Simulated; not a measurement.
YbIn₅Co, single point

System: YbIn₅Co, an experimental structure (space group P4/mmm); the cell holds 7 atoms. Source: COD entry 1536992; the sample's temperature and pressure aren't taken into account, and it need not be the stable phase.

All numbers below come from DFT, PBE, PAW, plane waves, scalar-relativistic in a development build ahead of 0.2.0.

Input file:

```yaml
crystal:
  lattice:
    - [4.559, 0.0, 0.0]
    - [0.0, 4.559, 0.0]
    - [0.0, 0.0, 7.433]
  atoms:
    - { symbol: Yb, position: [0.0, 0.0, 0.0] }
    - { symbol: In, position: [0.5, 0.5, 0.0] }
    - { symbol: In, position: [0.5, 0.0, 0.30469] }
    - { symbol: In, position: [0.0, 0.5, 0.30469] }
    - { symbol: In, position: [0.5, 0.0, 0.69531] }
    - { symbol: In, position: [0.0, 0.5, 0.69531] }
    - { symbol: Co, position: [0.0, 0.0, 0.5] }
hamiltonian:
  xc: pbe
  pseudopotentials: { kind: paw }
basis:
  ecutwfc: 420
kpoints:
  mp_grid: { grid: [5, 5, 3] }
scf:
  occupations: { method: fermi_dirac, width: 0.1 }
  lower_state_search: "off"
output:
  forces: true
  stress: true
  write_density: true
  write_potential: true
  elf: true
  volumetric_format: npy
magnetization:
  spin_polarized: true
```

The run was started with:
```sh
dft run input.yaml --threads 2 --pin off --max-ram 5120MiB --backend cpu --events-out ev --progress --plain --runs-dir out
```

Output (shortened):

```
Pseudopotentials: kind: paw
Pseudopotential: Yb, paw, valence charge 24, recommended cutoff 420 eV (normal), Yb.paw
Pseudopotential: In, paw, valence charge 13, recommended cutoff 420 eV (normal), In.paw
Pseudopotential: Co, paw, valence charge 17, recommended cutoff 420 eV (normal), Co.paw
Functional definition: PBE
Crystal: 7 atoms, lattice volume = 154.491 Å³
Basis set: ecut = 420 eV, 3001 PW (Γ), exchange–correlation on 64×64×100 points (8 copies of the dense FFT grid, shifted against one another)
Bands: 64, of which v1, the nominal top of the filled ones, is band 53 counted from 1 (52 counted from 0)
Symmetry: 16 space group operations
Space group: P4/mmm (ITA 123), of the structure as read, at distance tolerance 5.4e-5 Å
k-points: 12 of 75
Non-local potential: Yb, projectors of the file, l = 0: 3, l = 1: 2, l = 2: 2, l = 3: 3
Non-local potential: In, projectors of the file, l = 0: 2, l = 1: 2, l = 2: 2, l = 3: 2
Non-local potential: Co, projectors of the file, l = 0: 3, l = 1: 2, l = 2: 3, l = 3: 1
Initial density: superposition of atomic densities (chi_scale 0.1, normalization cell, long waves kept (reshape's long-wave potential 0.03 eV rms))
Initial wavefunctions: pseudopotential atomic-orbital guess
Functional: x = pbe(κ = 0.804, μ = 0.2195149727645171), c = pbe(β = 0.06672455060314922)
SCF iter   1: F=—  HF=-46915.312752 eV  |F-HF|=—  |Δ(HF+E_count)|=         —  Δρ=7.20e-2 (↑7.20e-2 ↓7.20e-2)  dr2=3.86e1  dr2_m=0.00e0  M=0.000 μB ∫|m|=0.000 μB  β_m=0.30  ethr=3.10e-3  ⟨swp⟩=7.3  Hψ=3346  notcnv=0  defer=3
preconditioner: auto → Kerker (q_TF=auto, 2.562 Å⁻¹)  [metal: Δε(μ)=0.119 eV  Ē_g=12.640 eV  σ=0.100 eV  W_gap=0.29  n_scr=38 (ndim 8)  ℏωp=29.3 eV  f_vac=0.000  D(μ)=7.59/eV (n_scr^D=66)]
spin=Collinear: Kerker preconditioning applied to the charge; magnetization (m = ρ↑ − ρ↓) channel mixes plain (no charge-response kernel on spin).
SCF iter   2: F=—  HF=-46915.729417 eV  |F-HF|=—  |Δ(HF+E_count)|=   4.17e-1  Δρ=9.13e-2 (↑9.13e-2 ↓9.13e-2)  dr2=3.89e1  dr2_m=0.00e0  M=0.000 μB ∫|m|=0.000 μB  β_m=0.18  ethr=3.10e-3  ⟨swp⟩=3.7  Hψ=1939  notcnv=0  defer=22
SCF iter   3: F=—  HF=-46913.024739 eV  |F-HF|=—  |Δ(HF+E_count)|=    2.70e0  Δρ=2.12e-2 (↑2.12e-2 ↓2.12e-2)  dr2=4.16e0  dr2_m=0.00e0  M=0.000 μB ∫|m|=0.000 μB  β_m=0.61  ethr=3.10e-3  ⟨swp⟩=3.2  Hψ=1720  notcnv=0  defer=17
SCF iter   4: F=—  HF=-46914.349978 eV  |F-HF|=—  |Δ(HF+E_count)|=    1.33e0  Δρ=1.24e-1 (↑1.24e-1 ↓1.24e-1)  dr2=1.07e2  dr2_m=0.00e0  M=0.000 μB ∫|m|=0.000 μB  β_m=0.14  ethr=3.10e-3  ⟨swp⟩=5.2  Hψ=1690  notcnv=0  defer=34  recentre
SCF iter   5: F=—  HF=-46912.545474 eV  |F-HF|=—  |Δ(HF+E_count)|=    1.80e0  Δρ=4.10e-2 (↑4.10e-2 ↓4.10e-2)  dr2=8.43e0  dr2_m=0.00e0  M=0.000 μB ∫|m|=0.000 μB  β_m=0.68  ethr=3.10e-3  ⟨swp⟩=3.2  Hψ=1681  notcnv=0  defer=8
SCF iter   6: F=—  HF=-46912.065291 eV  |F-HF|=—  |Δ(HF+E_count)|=   4.80e-1  Δρ=1.15e-2 (↑1.15e-2 ↓1.15e-2)  dr2=1.02e0  dr2_m=0.00e0  M=0.000 μB ∫|m|=0.000 μB  β_m=0.61  ethr=3.10e-3  ⟨swp⟩=2.2  Hψ=1481  notcnv=0  defer=24
SCF iter   7: F=—  HF=-46911.994841 eV  |F-HF|=—  |Δ(HF+E_count)|=   7.05e-2  Δρ=1.71e-2 (↑1.71e-2 ↓1.71e-2)  dr2=2.08e0  dr2_m=0.00e0  M=0.000 μB ∫|m|=0.000 μB  β_m=0.70  ethr=9.66e-4  ⟨swp⟩=3.0  Hψ=1101  notcnv=0  defer=24
SCF iter   8: F=—  HF=-46905.450673 eV  |F-HF|=—  |Δ(HF+E_count)|=    6.54e0  Δρ=2.14e-1 (↑6.34e-2 ↓2.14e-1)  dr2=6.32e1  dr2_m=2.17e1  M=7.612 μB ∫|m|=7.612 μB  ethr=9.66e-4  ⟨swp⟩=2.2  Hψ=960  notcnv=0  defer=23
Mixer restart at iter 8: flushing history
SCF iter   9: F=—  HF=-46910.787189 eV  |F-HF|=—  |Δ(HF+E_count)|=         —  Δρ=9.75e-2 (↑9.75e-2 ↓5.95e-2)  dr2=3.51e1  dr2_m=1.99e0  M=3.207 μB ∫|m|=3.365 μB  β_m=0.70  ethr=9.66e-4  ⟨swp⟩=4.5  Hψ=3354  notcnv=0  defer=28
SCF iter  10: F=—  HF=-46951.408213 eV  |F-HF|=—  |Δ(HF+E_count)|=    4.06e1  Δρ=2.47e-1 (↑1.32e-1 ↓2.47e-1)  dr2=2.18e2  dr2_m=1.22e1  M=1.960 μB ∫|m|=2.014 μB  β_m=0.28  ethr=9.66e-4  ⟨swp⟩=5.7  Hψ=6652  notcnv=0  defer=22  recentre
[... 31 iterations left out ...]
SCF iter  42: F=—  HF=-46911.913425 eV  |F-HF|=—  |Δ(HF+E_count)|=   3.69e-5  Δρ=1.28e-4 (↑1.28e-4 ↓1.28e-4)  dr2=9.36e-5  dr2_m=0.00e0  M=0.000 μB ∫|m|=0.000 μB  β_m=0.10  ethr=4.08e-7  ⟨swp⟩=1.2  Hψ=745  notcnv=0  defer=13
SCF iter  43: F=—  HF=-46911.913433 eV  |F-HF|=—  |Δ(HF+E_count)|=   8.17e-6  Δρ=9.30e-5 (↑9.30e-5 ↓9.30e-5)  dr2=4.21e-5  dr2_m=0.00e0  M=0.000 μB ∫|m|=0.000 μB  β_m=0.27  ethr=8.83e-8  ⟨swp⟩=2.0  Hψ=1280  notcnv=0  defer=13
SCF iter  44: F=—  HF=-46911.913445 eV  |F-HF|=—  |Δ(HF+E_count)|=   1.14e-5  Δρ=3.92e-5 (↑3.92e-5 ↓3.92e-5)  dr2=7.99e-6  dr2_m=0.00e0  M=0.000 μB ∫|m|=0.000 μB  β_m=0.35  ethr=3.97e-8  ⟨swp⟩=2.0  Hψ=1337  notcnv=0  defer=13
SCF iter  45: F=—  HF=-46911.913445 eV  |F-HF|=—  |Δ(HF+E_count)|=   7.54e-7  Δρ=5.03e-5 (↑5.03e-5 ↓5.03e-5)  dr2=1.35e-5  dr2_m=0.00e0  M=0.000 μB ∫|m|=0.000 μB  β_m=0.35  ethr=7.53e-9  ⟨swp⟩=2.0  Hψ=1350  notcnv=0  defer=13
SCF iter  46: F=—  HF=-46911.913445 eV  |F-HF|=—  |Δ(HF+E_count)|=   8.44e-7  Δρ=1.43e-5 (↑1.43e-5 ↓1.43e-5)  dr2=2.03e-6  dr2_m=0.00e0  M=0.000 μB ∫|m|=0.000 μB  β_m=0.60  ethr=7.53e-9  ⟨swp⟩=2.0  Hψ=895  notcnv=0  defer=13
SCF iter  47: F=—  HF=-46911.913445 eV  |F-HF|=—  |Δ(HF+E_count)|=   6.30e-7  Δρ=2.45e-5 (↑2.45e-5 ↓2.45e-5)  dr2=4.37e-6  dr2_m=0.00e0  M=0.000 μB ∫|m|=0.000 μB  β_m=0.51  ethr=1.92e-9  ⟨swp⟩=2.0  Hψ=1312  notcnv=0  defer=13  recentre
SCF iter  48: F=—  HF=-46911.913445 eV  |F-HF|=—  |Δ(HF+E_count)|=   1.34e-7  Δρ=1.70e-5 (↑1.70e-5 ↓1.70e-5)  dr2=1.94e-6  dr2_m=0.00e0  M=0.000 μB ∫|m|=0.000 μB  β_m=0.66  ethr=1.92e-9  ⟨swp⟩=2.0  Hψ=919  notcnv=0  defer=13
SCF iter  49: F=—  HF=-46911.913445 eV  |F-HF|=—  |Δ(HF+E_count)|=   6.09e-9  Δρ=9.41e-6 (↑9.41e-6 ↓9.41e-6)  dr2=7.13e-7  dr2_m=0.00e0  M=0.000 μB ∫|m|=0.000 μB  β_m=0.53  ethr=1.83e-9  ⟨swp⟩=1.2  Hψ=745  notcnv=0  defer=13
SCF iter  50: F=—  HF=-46911.913445 eV  |F-HF|=—  |Δ(HF+E_count)|=   1.91e-8  Δρ=5.05e-6 (↑5.05e-6 ↓5.05e-6)  dr2=1.92e-7  dr2_m=0.00e0  M=0.000 μB ∫|m|=0.000 μB  β_m=0.43  ethr=6.72e-10  ⟨swp⟩=1.9  Hψ=809  notcnv=0  defer=13
SCF iter  51: F=-46911.913445 eV  HF=-46911.913445 eV  |F-HF|=8.60e-8  |Δ(HF+E_count)|=   1.06e-9  Δρ=3.63e-6 (↑3.63e-6 ↓3.63e-6)  dr2=9.14e-8  dr2_m=0.00e0  M=0.000 μB ∫|m|=0.000 μB  ethr=9.43e-11  ⟨swp⟩=13.2  Hψ=5870  notcnv=0
SCF 1 converged in 51 iterations: F = -46911.913445 eV  dr2 = 9.14e-8
  greatest PAW one-centre occupation: 1.001 electrons in one spin orbital (limit 2), on the Co atom at site 6 (counted from 0), in its partial waves of l = 1
SCF converged after 51 iterations
Magnetization: 0.0000 μB (53.0000 up, 53.0000 down)
Absolute magnetization: 0.0000 μB (∫|ρ↑−ρ↓|)
Spin contamination: 0.0000 ħ² per cell (⟨S²⟩ above its minimum at these occupations)
Per-site moments (μB) at R_I (Å): [(0.0, 1.3254), (0.0, 1.3254), (0.0, 1.1147), (0.0, 1.1147), (0.0, 1.1147), (0.0, 1.1147), (0.0, 1.1147)]
Free energy (F): -46911.913445 eV
Harris-Foulkes:  -46911.913445 eV  (|F-HF|=8.60e-8)
Internal energy: -46911.783154 eV  (E = F + TS)
E sigma→0 (E₀):  -46911.848300 eV
Entropy (-TS):   -0.130291 eV (-18.613 meV/atom)
Fermi energy:    12.678284 eV
--- Per-component energies (eV) ---
  E_band       = -250.054989
  E_kinetic    = 2032.345941
  E_local      = -15109.141054  (includes V_loc(G=0)·N_el)
  E_nonlocal   = 2832.047975
  E_hartree    = 6393.969720
  E_xc         = -1405.215648
  E_vxc        = -913.495393  (∫ρ·V_xc dr)
  E_paw        = -29637.304945  (= ΣΔE_a)
  E_vpaw       = -1879.742363  (= ΣTr[D̂ρ^β])
  E_aug_tail   = 0.000208  (compensation charges beyond the density's cutoff)
  E_ewald      = -12018.485351
  E_smearing   = -0.130291  (= −TS)
  E_closure    = -0.000000  (closes the sum)
  Σ components = -46911.913445   (vs F -46911.913445, Δ=0.00e0)
--- Forces (eV/Å), atoms counted from 1 ---
  atom   1  Yb    -0.00000000     0.00000000     0.00000000
  atom   2  In     0.00000000     0.00000000     0.00000000
  atom   3  In     0.00000000     0.00000000     0.02074758
  atom   4  In     0.00000000     0.00000000     0.02074758
  atom   5  In     0.00000000     0.00000000    -0.02074758
  atom   6  In     0.00000000     0.00000000    -0.02074758
  atom   7  Co    -0.00000000     0.00000000     0.00000000
  max |Σ_I F_I| component: 3.47e-17 eV/Å
--- Stress (GPa, compression-positive) ---
        1.645510       0.000000       0.000000
        0.000000       1.645510       0.000000
        0.000000       0.000000       2.254915
  P = ⅓ Tr σ = 1.8486 GPa (18.486 kbar)
--- Band table (eV; the first three rows and the last of 24) ---
k-point 0 ↑: bands = ["-81.5636", "-44.9057", "-44.9057", "-44.8436", "-38.8380", "-11.2025", "-11.1928", "-11.1928", "-2.2013", "-2.1327", "-2.0678", "-2.0339", "-2.0308", "-2.0204", "-2.0204", "-1.9775", "-1.9775", "-1.9639", "-1.7980", "-1.7980", "-1.7976", "-1.7627", "-1.7540", "-1.7367", "-1.6680", "-1.6680", "-1.6439", "-1.6046", "-1.5242", "-1.5242", "-1.4678", "-1.4545", "-1.4411", "3.0525", "5.8479", "6.4174", "8.9594", "10.7949", "10.7949", "10.8796", "10.8796", "11.2752", "11.5826", "11.7466", "11.7835", "12.0566", "12.0566", "12.0941", "12.1040", "12.1799", [...]
k-point 1 ↑: bands = ["-81.5636", "-44.9057", "-44.9057", "-44.8436", "-38.8380", "-11.2026", "-11.1928", "-11.1928", "-2.1615", "-2.1196", "-2.1103", "-2.1103", "-2.0832", "-2.0461", "-1.9911", "-1.9763", "-1.8550", "-1.8550", "-1.8199", "-1.8141", "-1.7951", "-1.7904", "-1.7904", "-1.6748", "-1.6522", "-1.6522", "-1.6451", "-1.6344", "-1.5809", "-1.5809", "-1.4678", "-1.4546", "-1.4086", "3.3883", "4.4418", "8.3556", "9.0335", "10.6776", "10.7609", "10.7609", "10.9285", "11.0316", "11.0316", "11.7466", "11.9399", "11.9791", "12.0320", "12.0320", "12.1041", "12.1508", [...]
k-point 2 ↑: bands = ["-81.5636", "-44.9058", "-44.9057", "-44.8436", "-38.8379", "-11.2031", "-11.2017", "-11.1934", "-2.1717", "-2.0773", "-2.0406", "-2.0393", "-1.9968", "-1.9965", "-1.9901", "-1.9688", "-1.9635", "-1.9225", "-1.8379", "-1.8334", "-1.7702", "-1.7675", "-1.7383", "-1.7071", "-1.6750", "-1.6748", "-1.6577", "-1.6276", "-1.5697", "-1.5379", "-1.5369", "-1.5051", "-1.4602", "3.3777", "6.0938", "6.6930", "7.9235", "9.7868", "10.3281", "10.9172", "11.0186", "11.4590", "11.8228", "11.8237", "11.9006", "12.0318", "12.0669", "12.0894", "12.0997", "12.1987", [...]
k-point 11 ↓: bands = ["-81.5636", "-44.9058", "-44.9058", "-44.8435", "-38.8376", "-11.2152", "-11.2138", "-11.1982", "-2.1003", "-2.0733", "-2.0516", "-2.0122", "-1.9511", "-1.9424", "-1.9200", "-1.8912", "-1.8769", "-1.8585", "-1.8521", "-1.8290", "-1.7956", "-1.7907", "-1.7852", "-1.7662", "-1.7493", "-1.7360", "-1.6951", "-1.6594", "-1.6352", "-1.6054", "-1.5552", "-1.4922", "-1.4536", "5.8315", "6.6346", "6.8861", "7.8997", "8.1203", "8.8521", "9.6010", "10.2811", "10.9315", "11.2427", "11.6101", "11.7464", "11.8480", "12.0759", "12.0984", "12.1002", "12.1077", [...]
```

Spin–orbit coupling is left out, so orbital moments of the f shell are missing. A semilocal functional without U tends to delocalise d and f electrons.

The run took 26 s on 2 threads of Arm Neoverse V1, on a shared host, peak memory 0.58 GiB.
